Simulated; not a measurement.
Response of EuN to small distortions

```
Eu N
1.0
     0.00000    2.53470    2.53470
     2.53470    0.00000    2.53470
     2.53470    2.53470    0.00000
Eu N
1 1
Cartesian
  0.0000 0.0000 0.0000
  2.5347 2.5347 2.5347
```

Atoms are numbered in the order listed.

Structure from Materials Project entry mp-20340 (possibly hypothetical), not relaxed further.

Where the f shell is localised, expect the real compound to differ from this run without U.

The magnetic state is the one reached from the start moments; no search over orders was made, so it needn't be the ground state.

No spin–orbit coupling, which matters for the heavy atoms here.

Method: DFT, PBE, all-electron LAPW, scalar-relativistic.

Numerical set-up: a Γ-centred 11×11×11 k mesh, Fermi–Dirac smearing of 0.08 eV, basis error target 0.5 meV/atom, spin-polarised from start moments Eu1 7, N2 -1 μB.

The unchanged cell is at -1.65 GPa.

In a metal, stresses and small energies carry noise from the k mesh.

x, y and z are the Cartesian axes of the cell as listed; fractional coordinates follow a strain, and an engineering shear is twice the off-diagonal strain component.

Q: With this change (xy engineering shear strain of -3 %), what becomes of the energy and stress and moment?

A: Energy change +4 meV/atom; stress change (xx, yy, zz, yz, xz, xy) 0.03, 0.03, -0.04, 0.00, 0.00, 2.39 GPa, compression positive; moment 6.00 → 6.00 μB.

Q: With this change (z strained by -1.5 % at fixed volume), what becomes of the energy and stress and moment?

A: Energy change +2 meV/atom; stress change (xx, yy, zz, yz, xz, xy) -0.89, -0.89, 2.15, 0.00, 0.00, 0.00 GPa, compression positive; moment 6.00 → 6.00 μB.

With atom 1 (Eu) moved by (0.1414, 0.1414, 0.0000) Å: energy change +16 meV/atom; stress change (xx, yy, zz, yz, xz, xy) 1.52, 1.52, -0.56, 0.00, 0.00, -0.16 GPa, compression positive; change of the force on Eu1 (-0.257, -0.257, 0.000) eV/Å; moment 6.00 → 6.00 μB.

Q: What force constant does this one finite step give for Eu1 along its displacement (all its periodic images move with it)?

A: k = −ΔF·u/|u|² = 1.82 eV/Å², so the force pulls the atom back.

Cost: 4 timed runs behind this (inputs of 2 atoms) took 52 s to 2.5 min of wall time each, on one thread (processor not recorded). Launch command of the longest: `dft run input.yaml --threads 1 --pin off --max-ram 3072MiB --backend cpu --events-out ev --progress --plain --runs-dir out`. The program was a development build.
